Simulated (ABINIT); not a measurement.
# In2Te3 (Imm2) in ABINIT: band structure with LDA

Aim: the band structure of In2Te3 with LDA.

Program: ABINIT 10.8.3 (patched build). These are calculated values, not measurements. Logs are shortened: lines on timing, memory, paths and dates and some standing lists are left out, and cuts for length are marked. The log counts tension as positive stress, the text compression.

### Step 1. The crystal as given

Symmetry: Imm2, No. 44, orthorhombic system. Conventional cell: a = 4.474 Å, b = 13.414 Å, c = 6.449 Å, α = 90.00°, β = 90.00°, γ = 90.00°. Te (site symmetry m) has 3 In at 2.86 to 2.89 Å as nearest neighbours. Around Te (site symmetry mm2) lie 2 In at 2.76 Å. Around In (site symmetry m) lie 4 Te at 2.76 to 2.89 Å.

The cell is a database's computed one.

### Step 2. Band structure, LDA

Contents of run.abi:

```
# Datasets: ground state, then fixed potential
ndtset 2

# Pseudopotentials
pp_dirpath "./"
pseudos "Te.LDA_PW-JTH.xml, In.LDA_PW-JTH.xml"

# Structure
acell 3*1.0 Angstrom
rprim
    -2.2370915000     6.7067840950     3.2243583125
     2.2370915000    -6.7067840950     3.2243583125
     2.2370915000     6.7067840950    -3.2243583125
ntypat 2
znucl 52 49
natom 5
typat 1 1 1 2 2
xred
     0.3709840000     0.0234335000     0.3475505000
     0.9731835000     0.9731835000     0.0000000000
     0.6758830000     0.0234335000     0.6524495000
     0.0787470000     0.2400540000     0.8386930000
     0.4013610000     0.2400540000     0.1613070000
chkprim 0
chksymtnons 0
tolsym 1.0e-6

# Plane-wave basis
ecut 22.0
pawecutdg 44.0

# Exchange and correlation
ixc 7

# Bands and occupations
occopt 3
tsmear 0.00183747

# SCF cycle
nstep 100

# Output
iomode 3
prtwf 0
prteig 0
prtebands 0
enunit 1
prtden1 1

# Dataset 1
kptopt1 1
ngkpt1 6 6 6
nshiftk1 1
shiftk1 0.0 0.0 0.0
nband1 27
tolvrs1 1.0e-9

# Dataset 2: bands along G-X-L-T-W-R-X1-Z-G-Y-S-W
iscf2 -2
getden2 1
nband2 33
nbdbuf2 4
tolwfr2 1.0e-11
kptopt2 -11
ndivsm2 6
prteig2 1
kptbounds2
     0.0000000000     0.0000000000     0.0000000000
     0.2778149864    -0.2778149864    -0.2778149864
     0.4700322703    -0.0855977026    -0.4700322703
     0.5000000000     0.0000000000    -0.5000000000
     0.7500000000    -0.2500000000    -0.2500000000
     0.5000000000    -0.5000000000     0.0000000000
     0.7221850136    -0.7221850136     0.2778149864
     0.5000000000    -0.5000000000     0.5000000000
     0.0000000000     0.0000000000     0.0000000000
     0.3077827161     0.3077827161    -0.3077827161
     0.5000000000     0.0000000000     0.0000000000
     0.7500000000    -0.2500000000    -0.2500000000
```

Potentials or basis: JTH PAW LDA v2.0.

Started as:

```console
> abinit run.abi > log 2>&1
```

run.abo:

```text
.Version 10.8.3 of ABINIT
 DATASET    1 : space group Im m 2 (# 44); Bravais oI (body-center ortho.)
================================================================================
 Values of the parameters that define the memory need for DATASET  1.
     intxc =       0    ionmov =       0      iscf =      17    lmnmax =      18
     lnmax =       6     mgfft =      64  mpssoang =       3    mqgrid =    3280
     natom =       5  nloc_mem =       2    nspden =       1   nspinor =       1
    nsppol =       1      nsym =       4    n1xccc =       1    ntypat =       2
    occopt =       3   xclevel =       1
       mpw =        6466          nfft =      262144          nkpt =          46
 PAW method is used; the additional fine FFT grid is defined by:
   mgfftf=        90    nfftf =    729000
================================================================================
================================================================================

 DATASET    2 : space group Im m 2 (# 44); Bravais oI (body-center ortho.)
================================================================================
 Values of the parameters that define the memory need for DATASET  2.
     intxc =       0    ionmov =       0      iscf =      -2    lmnmax =      18
     lnmax =       6     mgfft =      64  mpssoang =       3    mqgrid =    3280
     natom =       5  nloc_mem =       2    nspden =       1   nspinor =       1
    nsppol =       1      nsym =       4    n1xccc =       1    ntypat =       2
    occopt =       3   xclevel =       1
       mpw =        6474          nfft =      262144          nkpt =         215
 PAW method is used; the additional fine FFT grid is defined by:
   mgfftf=        90    nfftf =    729000
================================================================================
================================================================================

--------------------------------------------------------------------------------
------------- Echo of variables that govern the present computation ------------
--------------------------------------------------------------------------------
 -outvars: echo values of preprocessed input variables --------
            acell      1.8897261259E+00  1.8897261259E+00  1.8897261259E+00 Bohr
              amu      1.27600000E+02  1.14820000E+02
          chkprim           0
      chksymtnons           0
             ecut      2.20000000E+01 Hartree
           enunit           1
           getden1          0
           getden2          1
             iscf1         17
             iscf2         -2
                       outvar_i_n : Printing only first  50 k-points.
              ixc           7
           jdtset        1    2
[... 2954 lines left out ...]
 cartesian coordinates (angstrom) at end:
    1     -0.00000000000000     4.66189233121859     0.15111600103194
    2     -0.00000000000000     0.00000000000000     6.27578461562569
    3      0.00000000000000     8.75167585878140     0.15111600103194
    4      2.23709150000000     4.54308165097567    -1.67631809180225
    5     -0.00000000000000     2.16370244402433     1.54804022069775
 length scales=  1.889726125908  1.889726125908  1.889726125908 bohr
              =  1.000000000000  1.000000000000  1.000000000000 angstroms
 Eigenvalues (   eV  ) for nkpt= 215  k points:
 kpt#   1, nband= 33, wtk=  1.00000, kpt=  0.0000  0.0000  0.0000 (reduced coord)
 -18.27986  -18.27820  -18.20740  -18.20713  -18.20326  -18.18663  -18.15093  -18.14814
 -18.12617  -18.12529  -15.33606  -14.33478  -13.73175   -9.47617   -7.94284   -7.11187
  -6.65196   -5.64930   -5.11534   -4.13568   -4.13162   -3.44593   -3.43471   -1.80434
  -0.66619    0.01188    0.02527    0.15299    1.52341    1.56716    2.43976    3.01281
   3.02782
 kpt#   2, nband= 33, wtk=  1.00000, kpt=  0.0082 -0.0082 -0.0082 (reduced coord)
 -18.27987  -18.27822  -18.20737  -18.20732  -18.20316  -18.18665  -18.15091  -18.14813
 -18.12619  -18.12533  -15.33471  -14.33411  -13.73161   -9.47624   -7.94349   -7.11064
  -6.65086   -5.65666   -5.12655   -4.13852   -4.13197   -3.51448   -3.36173   -1.79385
  -0.66045    0.01282    0.02155    0.15205    1.52699    1.55018    2.43447    3.01878
   3.04122
 kpt#   3, nband= 33, wtk=  1.00000, kpt=  0.0163 -0.0163 -0.0163 (reduced coord)
 -18.27988  -18.27830  -18.20785  -18.20725  -18.20291  -18.18669  -18.15087  -18.14811
 -18.12623  -18.12542  -15.33067  -14.33210  -13.73120   -9.47645   -7.94549   -7.10696
  -6.64756   -5.67836   -5.15916   -4.14714   -4.13306   -3.58530   -3.27837   -1.76299
  -0.64350    0.01107    0.01571    0.14926    1.50178    1.53618    2.42016    3.02321
[... 1259 lines left out ...]
  -0.16204   -0.00711    0.33574    0.57118    1.06948    1.51735    2.38969    2.73152
   3.61479
 kpt# 214, nband= 33, wtk=  1.00000, kpt=  0.7419 -0.2419 -0.2419 (reduced coord)
 -18.28892  -18.28625  -18.25554  -18.20304  -18.19806  -18.17417  -18.14164  -18.13973
 -18.13622  -18.13001  -14.39417  -14.31655  -13.80764   -9.43596   -9.30925   -7.01867
  -6.52824   -6.37842   -5.73726   -5.57882   -4.84275   -4.24554   -2.35984   -1.82723
  -0.15640   -0.01497    0.39146    0.51459    1.07318    1.50137    2.42030    2.69584
   3.64096
 kpt# 215, nband= 33, wtk=  1.00000, kpt=  0.7500 -0.2500 -0.2500 (reduced coord)
 -18.28896  -18.28635  -18.25558  -18.20304  -18.19804  -18.17411  -18.14162  -18.13972
 -18.13624  -18.13003  -14.39258  -14.31540  -13.80726   -9.43776   -9.31249   -7.01598
  -6.52801   -6.38411   -5.73965   -5.57721   -4.84277   -4.24715   -2.36121   -1.82778
  -0.15435   -0.01782    0.43312    0.47277    1.07444    1.49582    2.43268    2.68181
   3.65733

== END DATASET(S) ==============================================================
================================================================================

 -outvars: echo values of variables after computation  --------
            acell      1.8897261259E+00  1.8897261259E+00  1.8897261259E+00 Bohr
           etotal1    -1.4167961171E+02
            fcart1    -4.0987762172E-19 -2.3949571579E-03 -1.8494279326E-03
                       4.7570230026E-19  2.3740850526E-19  3.9387869249E-03
                      -1.4470037962E-19  2.3949571579E-03 -1.8494279326E-03
                       3.8366367560E-20  6.0761469866E-04 -1.1996552979E-04
                       4.0509333526E-20 -6.0761469866E-04 -1.1996552979E-04
            rprim     -2.2370915000E+00  6.7067840950E+00  3.2243583125E+00
                       2.2370915000E+00 -6.7067840950E+00  3.2243583125E+00
                       2.2370915000E+00  6.7067840950E+00 -3.2243583125E+00
           strten1     9.6058072198E-05  1.0368818390E-04  1.0295704571E-04
                       0.0000000000E+00  0.0000000000E+00  0.0000000000E+00
           xangst     -3.8464213042E-18  4.6618923312E+00  1.5111600103E-01
                      -3.0442393690E-16  1.2471648093E-15  6.2757846156E+00
                       1.2134736595E-16  8.7516758588E+00  1.5111600103E-01
                       2.2370915000E+00  4.5430816510E+00 -1.6763180918E+00
                      -1.0113110770E-16  2.1637024440E+00  1.5480402207E+00
             xred      3.7098400000E-01  2.3433500000E-02  3.4755050000E-01
                       9.7318350000E-01  9.7318350000E-01  5.0389516968E-18
                       6.7588300000E-01  2.3433500000E-02  6.5244950000E-01
                       7.8747000000E-02  2.4005400000E-01  8.3869300000E-01
                       4.0136100000E-01  2.4005400000E-01  1.6130700000E-01
 Calculation completed.
```

It took 28 min on 1 thread of Arm Neoverse V2, shared host; peak memory 0.95 GiB.

What came out:

```
Free energy                                           : -3855.2986 eV
Pressure                                              : -3.0 GPa
Largest force                                         : 0.203 eV/Å
Band gap on the k mesh                                : none (metal or under the smearing width)
Valence electrons inside the program's atomic spheres : Te 3.13; In 11.14
```

Forces in eV/Å, atoms in the order of the input:
```
Te   0.000 -0.123 -0.095
Te   0.000  0.000  0.203
Te   0.000  0.123 -0.095
In   0.000  0.031 -0.006
In   0.000 -0.031 -0.006
```

Levels at the corners of the path, in eV from the Fermi level:
```csv
point,band 20,band 21,band 22,band 23,band 24,band 25
Γ,-0.85,-0.84,-0.16,-0.15,1.49,2.62
X,-2.34,-1.63,-1.59,0.67,1.11,1.81
L,-1.90,-1.49,-1.17,0.70,1.61,2.83
T,-1.77,-1.43,-0.94,0.37,1.72,2.96
W,-2.29,-1.55,-0.96,0.93,1.46,3.13
R,-2.31,-1.87,-1.67,0.64,1.44,1.70
X1,-2.34,-1.63,-1.59,0.67,1.11,1.81
Z,-1.87,-1.51,-0.07,0.61,1.03,1.36
Γ,-0.85,-0.84,-0.16,-0.15,1.49,2.62
Y,-1.57,-1.52,-0.32,0.21,0.72,1.85
S,-1.89,-1.60,-0.40,0.25,1.28,2.44
W,-2.29,-1.55,-0.96,0.93,1.46,3.13
```

Caveat: spin-orbit coupling is left out, which moves the levels of the heavy elements.
